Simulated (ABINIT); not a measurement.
Ti2Sn, 6 atoms in the cell. The typed cell holds 6 atoms: a = 4.653 Å, b = 4.653 Å, c = 5.700 Å, α = 90.00°, β = 90.00°, γ = 120.00°.  The cell isn't the ideal one: atoms moved at random, drawn with an rms of 0.05 Å.

```yaml
Program: ABINIT 10.8.3 (patched build)
Task: single point
Functional: PBE
Potentials_or_basis: JTH PAW PBE v2.0
Cutoff: 599 eV
k_mesh: 7 × 7 × 5
Occupations: fermi-dirac, width 0.05 eV
Spin: no spin polarisation
Fine-grid_cutoff: 1197.3 eV
```

Potentials or basis: JTH PAW PBE v2.0.

Command:

```bash
$ abinit run.abi > log 2>&1
```

Hardware: 1 thread of Intel(R) Xeon(R) Platinum 8488C (Sapphire Rapids), on a shared host.

**Question.** Estimate the wall time of this run.

**Answer.** It took 22 min on 1 thread of Intel(R) Xeon(R) Platinum 8488C (Sapphire Rapids), with other jobs on the host, peak memory 0.63 GiB. Counts: scf iterations 19, mpi ranks 1, k points 123, bands 46, plane waves 3569.
